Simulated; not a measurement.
**AlN with La replacing Al: what each run costs**

AlN with La replacing Al, neutral cell. Cell: 32 atoms, space group P3m1, a = 6.226 Å, b = 6.226 Å, c = 9.962 Å, α = 90.00°, β = 90.00°, γ = 120.00°.

All runs are DFT with the program on 1 thread of Arm Neoverse V2 (aarch64; 8 cores open to the job, memory cap 3.0 GiB, no GPU), a shared host.

Question: Rank the runs by wall time, shortest first.
A. single point, PBE, 420 eV, 4×4×2 k-points, smearing 0.01 eV
B. single point at relaxed positions, r2SCAN, 500 eV, 4×4×2 k-points, smearing 0.01 eV
C. relaxation of the ions, PBE, 420 eV, 4×4×2 k-points, smearing 0.01 eV

Answer: A (34 s, 0.68 GiB), B (71 s, 1.3 GiB), C (2.1 min, 0.74 GiB).
